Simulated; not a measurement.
**HfO2: the effect of functional**

The system is HfO2.

```
Hf O
1.0
     0.00000    2.52293    2.52293
     2.52293    0.00000    2.52293
     2.52293    2.52293    0.00000
Hf O
1 2
Direct
  0.00000 0.00000 0.00000
  0.75000 0.75000 0.75000
  0.25000 0.25000 0.25000
```

Measurements of this composition are mostly on another form, of space group No. 14.

The cell isn't the ideal one: volume scaled by 0.96.

Alike in all runs:

| Item | Value |
| --- | --- |
| Program | unnamed code |
| Task | single point |
| Potentials or basis | all-electron LAPW, scalar-relativistic |
| Cutoff | 354 eV (chosen from the basis error) |
| Basis error allowed | 0.002 eV/atom |
| k mesh | 9 × 9 × 9 |
| Occupations | fermi-dirac, width 0.05 eV |
| Spin | no spin polarisation |

| functional | gap on the mesh (eV) | pressure (GPa) |
| --- | --- | --- |
| LDA | ? | ? |
| PBEsol | 3.80 | -0.3 |
| r2SCAN | 4.43 | 2.0 |

Task: What does the run with functional LDA give?

Result: gap on the mesh 3.71 eV; pressure -7.0 GPa.

Caveats: spin-orbit coupling is left out, which moves the levels of the heavy elements; an odd mesh through Γ misses points on the zone boundary, where band edges often lie.

Wall time of the runs with 3 atoms in the input: PBEsol single point, 7.6 s; LDA single point, 7.7 s; r2SCAN single point, 9.6 s. They ran on 2 threads of Arm Neoverse V2. Each time covers all that its run computed. The hosts were shared, so the times are rough. The program was a development build.
